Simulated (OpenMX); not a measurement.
# TlCl under changes of volume

One of the cells (28.179 Å³/atom); the others are scaled copies at fixed shape and fractional positions:

```
Tl Cl
1.0
     3.83400    0.00000    0.00000
     0.00000    3.83400    0.00000
     0.00000    0.00000    3.83400
Tl Cl
1 1
Direct
  0.00000 0.00000 0.00000
  0.50000 0.50000 0.50000
```

```yaml
Program: OpenMX 3.8.5
Functional: PBE
Potentials_or_basis: OpenMX 2013 PBE set, Tl8.0-s3p2d2, Cl7.0-s2p2d1, fixed grid of 50 × 50 × 50 points
k_mesh: 7 × 7 × 7
Occupations: fermi-dirac, width 0.05 eV
Spin: no spin polarisation
```

| volume (Å³/atom) | energy over the lowest point (meV/atom) | gap on the mesh (eV) |
| --- | --- | --- |
| 26.488 | 42.41 | 2.64 |
| 27.052 | 29.49 | 2.65 |
| 27.615 | 19.25 | 2.67 |
| 28.179 | 11.46 | 2.69 |
| 28.743 | ? | ? |
| 29.306 | 2.05 | 2.72 |
| 29.870 | 0.00 | 2.73 |

**Question.** What does the run at 28.743 Å³/atom give?

**Answer.** Energy over the lowest point 5.78 meV/atom; gap on the mesh 2.70 eV.

Worked out: A Birch-Murnaghan fit of order 3 (a polynomial in V^(-2/3)) to the other rows has its minimum at 30.36 Å³/atom, just outside them, with B0 = V·E''(V) = 21 GPa and B' = 5.2. It gives 5.79 meV/atom at 28.743 Å³/atom, against the run's 5.78. A straight line through the other rows of the gap, of slope 0.789 eV per unit of ln V (its deformation potential), gives 2.70 eV, against the run's 2.70.

Energies are extrapolated to zero smearing.

Caveats: the basis has few d functions beyond the semicore shells, which can make volumes several per cent too large; spin-orbit coupling is left out, which as a rule narrows the gap of such compounds by several tenths of an eV; an odd mesh through Γ misses points on the zone boundary, where band edges often lie; the basis of atomic orbitals isn't converged, which shifts pressures, moduli and gaps.

Cost: 7 timed runs behind this (PBE single point; inputs of 2 atoms) took 59 to 76 s of wall time each (median 63 s), on one thread of Arm Neoverse V1. Launch command: `openmx TlCl.dat -nt 1 > TlCl.std`. The hosts were shared, so the times are rough.
